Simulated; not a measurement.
Predict the output of the script below (unnamed code's Python interface).

Contents of `sr3asn.xyz`:
```text
5
Lattice="5.09566939 0.0 0.0 0.0 5.09566939 0.0 0.0 0.0 5.09566939" Properties=species:S:1:pos:R:3 pbc="T T T"
Sr    0.00000000    2.54783470    2.54783470
Sr    2.54783470    0.00000000    2.54783470
Sr    2.54783470    2.54783470    0.00000000
As    0.00000000    0.00000000    0.00000000
N     2.54783470    2.54783470    2.54783470
```

`run_mass.py`
```python
import warnings

import dft as az
import numpy as np


def main() -> None:
    warnings.simplefilter("ignore", az.DeckWarning)

    system = az.Crystal.from_extxyz("sr3asn.xyz")

    model = (
        system.calculation()
        .functional("LDA")
        .kpoints(2)
        .mixing("anderson")
        .scf(extra_bands=8)
        .occupations("fixed")
    )
    res = model.band_table().run(threads=1, pin="off")
    rep = res.report
    levels = np.array(rep["eigenvalues_ev"])
    filled = round(rep["n_electrons"] / 2)
    edges = {"top filled band": (filled - 1, levels[:, filled - 1].argmax()), "lowest empty band": (filled, levels[:, filled].argmin())}
    gap = levels[:, filled].min() - levels[:, filled - 1].max()
    print(f"gap on the mesh {gap:.3f} eV")
    if gap <= 0.05:
        print("no gap: band-edge masses have no meaning here")
        edges = {}
    reciprocal = 2 * np.pi * np.linalg.inv(res.lattice.cell_ang).T
    step = 0.03  # 1/A

    pairs = [(0, 1), (0, 2), (1, 2)]
    moves = [sign * axis for axis in np.eye(3) for sign in (-1, 1)]
    moves += [s1 * np.eye(3)[i] + s2 * np.eye(3)[j] for i, j in pairs for s1 in (1, -1) for s2 in (1, -1)]
    for name, (band, index) in edges.items():
        together = int(np.sum(np.abs(levels[index] - levels[index, band]) < 2e-3))
        print(name, "at k =", np.round(rep["kpoints_frac"][index], 4), f"E = {levels[index, band]:.4f} eV, degeneracy {together}")
        centre = np.array(rep["kpoints_frac"][index]) @ reciprocal
        points = [centre] + [centre + step * move for move in moves]
        table = model.band_structure(points, intervals=1, cartesian=True).run(threads=1, pin="off").band_structure().channels[0].eigenvalues_ev
        if together > 1:
            level = np.flatnonzero(np.abs(levels[index] - levels[index, band]) < 2e-3)
            along = (table[1, level] + table[2, level] - 2 * table[0, level]) / step ** 2
            print("  degenerate level, no single mass tensor; masses of its branches along x:", np.round(7.61996 / along, 3), "m_e")
            continue
        e = table[:, band]
        hessian = np.diag((e[1:7:2] + e[2:7:2] - 2 * e[0]) / step ** 2)
        for (i, j), (pp, pm, mp, mm) in zip(pairs, e[7:].reshape(3, 4)):
            hessian[i, j] = hessian[j, i] = (pp - pm - mp + mm) / (4 * step ** 2)
        curvatures, axes = np.linalg.eigh(hessian)
        slope = (e[2:7:2] - e[1:7:2]) / (2 * step)
        print("  slope (eV A):", np.round(slope, 3) + 0.0, "" if np.abs(slope).max() < 0.05 else "- no extremum here, so these are local curvatures and no band-edge masses")
        for curvature, axis in zip(curvatures, axes.T):
            print(f"  principal mass {7.61996 / curvature:8.3f} m_e along", np.round(axis, 2) + 0.0)


if __name__ == "__main__":
    main()
```

`python run_mass.py` gives:
```text
gap on the mesh 0.257 eV
top filled band at k = [0. 0. 0.] E = 8.1373 eV, degeneracy 3
  degenerate level, no single mass tensor; masses of its branches along x: [-0.063 -0.411 -0.411] m_e
lowest empty band at k = [0. 0. 0.] E = 8.3943 eV, degeneracy 1
  slope (eV A): [0. 0. 0.]
  principal mass    0.096 m_e along [-0.35 -0.21  0.91]
  principal mass    0.096 m_e along [0.84 0.37 0.41]
  principal mass    0.096 m_e along [-0.42  0.91  0.05]
```

These settings explore the input space; cutoff and mesh may be short of convergence. Semilocal gaps usually lie well under measured ones. The computed bands are complete only to about 4.4 eV above the Fermi level. Energy and stress may still move on a finer k-point mesh. The structure comes from a database of computed cells and needn't be a stable or known phase. Levels are Kohn-Sham eigenvalues on this mesh, without spin-orbit coupling. The masses are finite-difference curvatures at extrema found on a coarse mesh, which needn't be the true band edges; a step that is long against the gap makes them too heavy. Negative values are curvatures of valence bands (the hole mass is their size). Spin-orbit coupling is left out, and light masses scale with the Kohn-Sham gap. Processor time in the engine: 6.8 s on 1 thread of Intel(R) Xeon(R) Processor @ 2.30GHz, on a shared host, peak memory 0.64 GiB.
